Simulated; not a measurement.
Straining InGa$_{3}$N$_{4}$

Method: DFT r2SCAN, scalar-relativistic, plane waves, PAW. (500 eV cutoff, 12×12×4 k-mesh, Gaussian smearing of 0.02 eV, no spin polarisation)

Starting point, cell and atoms relaxed:

```
In Ga N
1.0
     3.26690    0.00000    0.00000
    -1.63345    2.82922    0.00000
     0.00000    0.00000   10.71875
In Ga N
1 3 4
Cartesian
  0.0000 0.0000 10.6992
  1.6334 0.9431 2.7814
  1.6334 0.9431 7.9073
  0.0000 0.0000 5.3429
  1.6334 0.9431 0.8586
  1.6334 0.9431 5.9594
  0.0000 0.0000 3.3955
  0.0000 0.0000 8.5226
```

Deformation: biaxial strain in the a-b plane, with the length and tilt of c and the atoms relaxed, all within the symmetry that the strain leaves. Energies are extrapolated to zero smearing. Stress is positive in compression, on the Cartesian axes of the cell above. Gaps are generalised Kohn–Sham gaps over the whole zone.

```tsv
strain (%)	ΔE (meV/atom)	a (Å)	b (Å)	c (Å)	σxx (GPa)	σyy (GPa)	σzz (GPa)	gap (eV)
-2.0	11.9	3.202	3.202	10.831	7.98	7.98	0.00	1.01
-1.0	2.9	3.234	3.234	10.775	3.84	3.84	0.00	1.05
+0.0	0.0	3.267	3.267	10.719	0.00	0.00	-0.02	1.07
+1.0	2.8	3.300	3.300	10.662	-3.57	-3.57	0.00	1.08
+2.0	11.0	3.332	3.332	10.605	-6.84	-6.84	0.00	1.08
```

Cost: 5 runs of about 14 core-minutes in all, on Oxide Virtual Turin-like Processor (Zen 5) (shared hosts).